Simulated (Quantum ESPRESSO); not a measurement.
# HgS (P3_221) in Quantum ESPRESSO: reference runs

How does HgS come out in PBE? The cell is run as given.

Program: Quantum ESPRESSO 7.5. These are calculated values, not measurements. Logs are shortened: lines on timing, memory, paths and dates and some standing lists are left out, and cuts for length are marked.

## (1) Starting point

It takes space group P3_221 (No. 154, trigonal). The conventional cell has a = 4.145 Å, b = 4.145 Å, c = 9.496 Å, α = 90.00°, β = 90.00°, γ = 120.00°. Around Hg (site symmetry 2) lie 2 S at 2.37 Å. Around S (site symmetry 2) lie 2 Hg at 2.37 Å.

Measurements of this composition are mostly on another form, of space group No. 152.

## (2) Single point, PBE

The input, pw.in:

```
&CONTROL
  calculation = 'scf'
  prefix = 'pwscf'
  outdir = './tmp'
  pseudo_dir = './pseudo'
  tprnfor = .true.
  tstress = .true.
  disk_io = 'low'
/
&SYSTEM
  ibrav = 0
  celldm(1) = 8
  nat = 6
  ntyp = 2
  ecutwfc = 60
  ecutrho = 440
  nbnd = 51
  occupations = 'smearing'
  smearing = 'fd'
  degauss = 0.00367493
/
&ELECTRONS
  conv_thr = 1.2d-09
  electron_maxstep = 120
  mixing_beta = 0.5
/
ATOMIC_SPECIES
Hg   200.5920 Hg_ONCV_PBE-1.0.oncvpsp.upf
S     32.0600 s_pbe_v1.4.uspp.F.UPF
CELL_PARAMETERS alat
  0.9791143483217   0.0000000000000   0.0000000000000
 -0.4895571741609   0.8479378988597   0.0000000000000
  0.0000000000000   0.0000000000000   2.2431049099308
ATOMIC_POSITIONS crystal
Hg     0.2802000000    0.2802000000    0.0000000000
Hg     0.0000000000    0.7198000000    0.3333333333
Hg     0.7198000000    0.0000000000    0.6666666667
S      0.5111000000    0.5111000000    0.5000000000
S      0.0000000000    0.4889000000    0.8333333333
S      0.4889000000    0.0000000000    0.1666666667
K_POINTS automatic
8 8 3 0 0 0
```

The input, pp_density.in:

```
&INPUTPP
  prefix = 'pwscf'
  outdir = './tmp'
  filplot = 'density.dat'
  plot_num = 0
/
&PLOT
  nfile = 1
  filepp(1) = 'density.dat'
  iflag = 3
  output_format = 6
  fileout = 'density.cube'
/
```

The input, pp_potential.in:

```
&INPUTPP
  prefix = 'pwscf'
  outdir = './tmp'
  filplot = 'potential.dat'
  plot_num = 11
/
&PLOT
  nfile = 1
  filepp(1) = 'potential.dat'
  iflag = 3
  output_format = 6
  fileout = 'potential.cube'
/
```

Potentials or basis: SSSP 1.3 efficiency PBE.

Command:

```
> OMP_NUM_THREADS=1 mpirun -n 2 pw.x -nk 2 -in pw.in > pw.out
> OMP_NUM_THREADS=1 mpirun -n 1 pp.x -in pp_density.in > pp_density.out
> OMP_NUM_THREADS=1 mpirun -n 1 pp.x -in pp_potential.in > pp_potential.out
```

pw.out:

```text
This program is part of the open-source Quantum ESPRESSO suite
     for quantum simulation of materials; please cite
[... 13 lines left out ...]
     --------------------
     sticks:   dense  smooth     PW     G-vecs:    dense   smooth      PW
     Sum        1867    1027    295               148529    60011    9137

     Using Slab Decomposition

     bravais-lattice index     =            0
     lattice parameter (alat)  =       8.0000  a.u.
     unit-cell volume          =     953.4919 (a.u.)^3
     number of atoms/cell      =            6
     number of atomic types    =            2
     number of electrons       =        78.00
     number of Kohn-Sham states=           51
     kinetic-energy cutoff     =      60.0000  Ry
     charge density cutoff     =     440.0000  Ry
     scf convergence threshold =      1.2E-09
     mixing beta               =       0.5000
     number of iterations used =            8  plain     mixing
     Exchange-correlation=  SLA  PW   PBX  PBC
                           (   1   4   3   4   0   0   0)

     celldm(1)=   8.000000  celldm(2)=   0.000000  celldm(3)=   0.000000
     celldm(4)=   0.000000  celldm(5)=   0.000000  celldm(6)=   0.000000

     crystal axes: (cart. coord. in units of alat)
               a(1) = (   0.979114   0.000000   0.000000 )
               a(2) = (  -0.489557   0.847938   0.000000 )
               a(3) = (   0.000000   0.000000   2.243105 )

     reciprocal axes: (cart. coord. in units 2 pi/alat)
               b(1) = (  1.021331  0.589666 -0.000000 )
               b(2) = (  0.000000  1.179332  0.000000 )
               b(3) = (  0.000000 -0.000000  0.445811 )

     PseudoPot. # 1 for Hg read from file:
     Hg_ONCV_PBE-1.0.oncvpsp.upf
     Pseudo is Norm-conserving, Zval = 20.0
     Generated using ONCVPSP code by D. R. Hamann
     Using radial grid of 1262 points,  8 beta functions with:
                l(1) =   0
                l(2) =   0
                l(3) =   1
                l(4) =   1
                l(5) =   2
                l(6) =   2
                l(7) =   3
                l(8) =   3

     PseudoPot. # 2 for S  read from file:
     s_pbe_v1.4.uspp.F.UPF
     Pseudo is Ultrasoft + core correction, Zval =  6.0
     Generated by new atomic code, or converted to UPF format
     Using radial grid of  907 points,  6 beta functions with:
                l(1) =   0
                l(2) =   0
                l(3) =   1
                l(4) =   1
                l(5) =   2
                l(6) =   2
     Q(r) pseudized with  8 coefficients,  rinner =    1.300   1.300   1.300
                                                       1.300   1.300

     atomic species   valence    mass     pseudopotential
     Hg               20.00   200.59200     Hg( 1.00)
     S                 6.00    32.06000     S ( 1.00)

      6 Sym. Ops. (no inversion) found ( 4 have fractional translation)

   Cartesian axes

     site n.     atom                  positions (alat units)
         1        Hg     tau(   1) = (   0.1371739   0.2375922   0.0000000  )
         2        Hg     tau(   2) = (  -0.3523833   0.6103457   0.7477016  )
         3        Hg     tau(   3) = (   0.7047665   0.0000000   1.4954033  )
         4        S      tau(   4) = (   0.2502127   0.4333811   1.1215525  )
         5        S      tau(   5) = (  -0.2393445   0.4145568   1.8692541  )
         6        S      tau(   6) = (   0.4786890   0.0000000   0.3738508  )

     number of k points=    25  Fermi-Dirac smearing, width (Ry)=  0.0037
                       cart. coord. in units 2pi/alat
        k(    1) = (   0.0000000   0.0000000   0.0000000), wk =   0.0104167
        k(    2) = (   0.0000000   0.0000000   0.1486035), wk =   0.0208333
        k(    3) = (   0.0000000   0.1474165   0.0000000), wk =   0.0625000
        k(    4) = (   0.0000000   0.1474165   0.1486035), wk =   0.0625000
        k(    5) = (   0.0000000   0.2948329   0.0000000), wk =   0.0625000
        k(    6) = (   0.0000000   0.2948329   0.1486035), wk =   0.0625000
[... 17 lines left out ...]
        k(   24) = (  -0.1276664   0.3685411  -0.1486035), wk =   0.1250000
        k(   25) = (  -0.1276664   0.5159576  -0.1486035), wk =   0.1250000

     Dense  grid:   148529 G-vectors     FFT dimensions: (  54,  54, 120)

     Smooth grid:    60011 G-vectors     FFT dimensions: (  40,  40,  90)

     Initial potential from superposition of free atoms

     starting charge      77.9997, renormalised to      78.0000
     Starting wfcs are   42 randomized atomic wfcs +    9 random wfcs

     Self-consistent Calculation

     iteration #  1     ecut=    60.00 Ry     beta= 0.50
     Davidson diagonalization with overlap
     ethr =  1.00E-02,  avg # of iterations =  7.0

     Threshold (ethr) on eigenvalues was too large:
     Diagonalizing with lowered threshold

     Davidson diagonalization with overlap
     ethr =  5.42E-04,  avg # of iterations =  1.9

     total energy              =   -1002.63821287 Ry
     estimated scf accuracy    <       0.40636384 Ry

     iteration #  2     ecut=    60.00 Ry     beta= 0.50
     Davidson diagonalization with overlap
     ethr =  5.21E-04,  avg # of iterations =  2.5
[... 43 lines left out ...]
     total energy              =   -1002.77063967 Ry
     estimated scf accuracy    <       0.00000007 Ry

     iteration #  9     ecut=    60.00 Ry     beta= 0.50
     Davidson diagonalization with overlap
     ethr =  8.36E-11,  avg # of iterations =  2.1

     End of self-consistent calculation

          k = 0.0000 0.0000 0.0000 (  7485 PWs)   bands (ev):

  -105.5046-105.5046-105.5046 -53.9936 -53.9936 -53.9923 -53.7647 -53.7644
   -53.7644 -53.7461 -53.7461 -53.7456  -4.4124  -3.4469  -3.4469   1.6360
     1.6360   2.1074   2.1455   2.1455   2.4564   2.5787   2.6636   2.6636
     2.9222   2.9222   3.0212   3.0212   3.0817   3.0862   4.7857   4.7857
     7.0568   7.4993   7.4993   7.5200   8.5809   8.8989   8.8989  10.3443
    12.2899  12.2899  13.8272  13.8272  14.5931  15.5593  15.5593  16.5229
    17.5057  18.2777  18.2779
[... 63 lines left out ...]
  -105.5046-105.5046-105.5046 -53.9941 -53.9932 -53.9927 -53.7650 -53.7648
   -53.7646 -53.7462 -53.7460 -53.7459  -3.8729  -3.6025  -3.1164   1.2493
     2.0350   2.1685   2.2825   2.4445   2.4586   2.7019   2.7221   2.8312
     2.9173   3.0545   3.0658   3.1036   3.1486   3.3601   4.5510   4.9267
     5.2453   5.9258   7.0403   7.1695   7.8078   8.1842   8.3766  11.0884
    11.2871  12.4731  12.7968  14.2714  15.0818  15.4169  15.9917  16.1770
    17.5008  17.9093  18.3704

          k = 0.0000-0.5897 0.0000 (  7514 PWs)   bands (ev):

  -105.5046-105.5046-105.5046 -53.9938 -53.9937 -53.9925 -53.7651 -53.7648
   -53.7646 -53.7462 -53.7460 -53.7459  -3.8402  -3.4072  -3.2222   1.6096
     1.6926   2.1092   2.2611   2.3624   2.3676   2.7069   2.8026   2.9107
     2.9682   3.0719   3.0898   3.1436   3.1595   3.6731   4.4727   4.7121
     5.1519   6.2590   6.4043   6.8991   7.8254   8.1872   8.2685  10.7029
    11.9462  11.9519  12.3532  14.4807  15.2452  15.7291  15.9477  16.1279
    16.9395  18.0866  19.1301

          k = 0.0000-0.5897 0.1486 (  7468 PWs)   bands (ev):

  -105.5046-105.5046-105.5046 -53.9941 -53.9932 -53.9927 -53.7650 -53.7649
   -53.7646 -53.7462 -53.7460 -53.7459  -3.7856  -3.5580  -3.1180   1.2698
     2.0264   2.1212   2.2722   2.4588   2.5033   2.7212   2.7617   2.8734
     2.9718   3.0830   3.1045   3.1299   3.1478   3.3679   4.3750   4.7938
     5.4335   5.8575   6.8844   7.1140   7.2694   8.1065   8.3193  11.0911
    11.3627  12.2294  12.8061  14.0712  14.6106  15.7440  16.1624  16.4362
    17.5180  18.2026  18.7281

          k = 0.1277 0.2211 0.0000 (  7485 PWs)   bands (ev):
[... 91 lines left out ...]
  -105.5046-105.5046-105.5046 -53.9941 -53.9932 -53.9927 -53.7650 -53.7649
   -53.7647 -53.7462 -53.7461 -53.7460  -3.7089  -3.5303  -3.1401   1.2847
     2.0751   2.2487   2.3449   2.4116   2.5573   2.6569   2.7741   2.8405
     2.9993   3.0302   3.0777   3.1198   3.1696   3.3204   4.6649   4.9242
     5.1811   6.0217   6.3010   6.8028   7.2008   7.4223   8.3852  11.5665
    11.8334  12.3657  13.5944  14.2063  14.5033  15.1719  15.7560  16.2205
    17.2272  17.8772  18.8050

          k = 0.0000 0.1474-0.1486 (  7508 PWs)   bands (ev):

  -105.5046-105.5046-105.5046 -53.9940 -53.9930 -53.9925 -53.7647 -53.7646
   -53.7644 -53.7463 -53.7459 -53.7457  -4.2181  -3.8872  -3.0491   1.1517
     1.9802   2.0801   2.2567   2.3481   2.5069   2.5314   2.6096   2.7021
     2.9231   2.9509   2.9741   3.0405   3.0849   3.1195   4.7210   5.2291
     5.9768   7.1522   7.3949   7.8554   8.4247   8.5876   8.8188  11.0747
    11.9402  12.5896  13.2411  14.3837  14.5897  15.1811  16.0101  16.1699
    17.2728  17.7426  18.0157

          k = 0.0000 0.2948-0.1486 (  7477 PWs)   bands (ev):

  -105.5046-105.5046-105.5046 -53.9940 -53.9931 -53.9926 -53.7649 -53.7647
   -53.7645 -53.7463 -53.7460 -53.7458  -4.0403  -3.7691  -3.0737   1.2048
     2.0253   2.1437   2.3075   2.3782   2.5191   2.5952   2.6585   2.7716
     2.9114   2.9702   2.9812   3.0691   3.1071   3.1670   4.8739   4.9067
     5.6565   6.6354   7.0641   7.4421   8.0526   8.3284   8.5432  11.6653
    11.7955  12.3903  13.0001  14.3974  14.8495  15.1524  15.7166  16.1199
    16.9067  17.4407  18.1862

          k = 0.0000 0.4422-0.1486 (  7482 PWs)   bands (ev):

  -105.5046-105.5046-105.5046 -53.9941 -53.9932 -53.9927 -53.7650 -53.7648
   -53.7646 -53.7462 -53.7460 -53.7459  -3.8535  -3.6375  -3.0992   1.2538
     2.0370   2.1747   2.2393   2.4455   2.5294   2.7054   2.7286   2.8590
     2.9575   3.0156   3.0410   3.1152   3.1385   3.1991   4.4809   4.9592
     5.5234   6.2186   6.7901   7.1024   7.5066   8.0863   8.4281  11.3018
    11.8009  12.2284  12.7851  14.2356  14.5532  15.6231  16.0520  16.2286
    17.1450  17.7102  18.8244

          k =-0.1277 0.3685-0.1486 (  7490 PWs)   bands (ev):

  -105.5046-105.5046-105.5046 -53.9941 -53.9931 -53.9927 -53.7649 -53.7648
   -53.7646 -53.7462 -53.7460 -53.7459  -3.9104  -3.6737  -3.0965   1.2401
     2.0414   2.2010   2.2851   2.4122   2.5289   2.6103   2.7422   2.8264
     2.9088   2.9823   3.0106   3.0965   3.1383   3.2290   4.7013   5.0362
     5.3205   6.3456   6.7957   7.3274   7.6753   8.0092   8.4194  11.4948
    12.0813  12.3492  13.1182  14.1801  14.6006  15.0366  15.7520  16.2522
    16.9261  17.7078  18.7085

          k =-0.1277 0.5160-0.1486 (  7477 PWs)   bands (ev):

  -105.5046-105.5046-105.5046 -53.9941 -53.9932 -53.9927 -53.7650 -53.7649
   -53.7646 -53.7462 -53.7460 -53.7459  -3.7747  -3.5720  -3.1186   1.2721
     2.0453   2.1757   2.2798   2.4517   2.5261   2.6797   2.7868   2.8580
     2.9783   3.0355   3.0872   3.1269   3.1592   3.2770   4.4749   4.9035
     5.3649   6.1167   6.5985   6.9228   7.2310   8.0036   8.2878  11.2874
    11.7279  12.6260  12.8000  14.2031  14.3078  15.3536  16.0226  16.6008
    17.2388  17.8143  18.8144

     the Fermi energy is     9.6950 ev

!    total energy              =   -1002.77063968 Ry
     estimated scf accuracy    <          7.9E-10 Ry
     smearing contrib. (-TS)   =      -0.00000000 Ry
     internal energy E=F+TS    =   -1002.77063968 Ry

     The total energy is F=E-TS. E is the sum of the following terms:
     one-electron contribution =    -580.01223564 Ry
     hartree contribution      =     300.65165510 Ry
     xc contribution           =    -107.73984983 Ry
     ewald contribution        =    -615.67020930 Ry

     convergence has been achieved in   9 iterations

     Forces acting on atoms (cartesian axes, Ry/au):

     atom    1 type  1   force =    -0.00031119   -0.00053899   -0.00000000
     atom    2 type  1   force =    -0.00031119    0.00053899    0.00000000
     atom    3 type  1   force =     0.00062237    0.00000000    0.00000000
     atom    4 type  2   force =    -0.00622580   -0.01078340    0.00000000
     atom    5 type  2   force =    -0.00622580    0.01078340    0.00000000
     atom    6 type  2   force =     0.01245160    0.00000000    0.00000000

     Total force =     0.021594     Total SCF correction =     0.000044

     Computing stress (Cartesian axis) and pressure

          total   stress  (Ry/bohr**3)                   (kbar)     P=       39.70
   0.00026179   0.00000000   0.00000000           38.51        0.00        0.00
   0.00000000   0.00026179   0.00000000            0.00       38.51        0.00
   0.00000000   0.00000000   0.00028604            0.00        0.00       42.08

=------------------------------------------------------------------------------=
   JOB DONE.
=------------------------------------------------------------------------------=
```

Run time: 98 s. Hardware: 2 MPI ranks of Intel Xeon Platinum 8488C (Sapphire Rapids), shared host; peak memory 0.94 GiB.

Results:

```yaml
Free_energy: -13643.3896 eV
Pressure: 4.0 GPa
Largest_force: 0.320 eV/Å
Band_gap_on_the_k_mesh: 1.41 eV, indirect (least direct gap 1.45 eV)
```

Forces on the atoms (eV/Å):
```
Hg  -0.008 -0.014  0.000
Hg  -0.008  0.014  0.000
Hg   0.016  0.000  0.000
S   -0.160 -0.277  0.000
S   -0.160  0.277  0.000
S    0.320  0.000  0.000
```

Stress tensor (GPa, compression positive):
```
3.85 0.00 0.00
0.00 3.85 0.00
0.00 0.00 4.21
```

Levels at points of the mesh, in eV from the valence-band top:
| k point | band 36 | band 37 | band 38 | band 39 | band 40 | band 41 | band 42 | band 43 |
| --- | --- | --- | --- | --- | --- | --- | --- | --- |
| (0.00, 0.00, 0.00) | -1.41 | -0.35 | -0.03 | -0.03 | 1.41 | 3.36 | 3.36 | 4.90 |
| (0.00, -0.50, 0.00) | -2.03 | -1.11 | -0.74 | -0.66 | 1.77 | 3.02 | 3.02 | 3.42 |

Caveat: spin-orbit coupling is left out, which moves the levels of the heavy elements; an odd mesh through Γ misses points on the zone boundary, where band edges often lie.
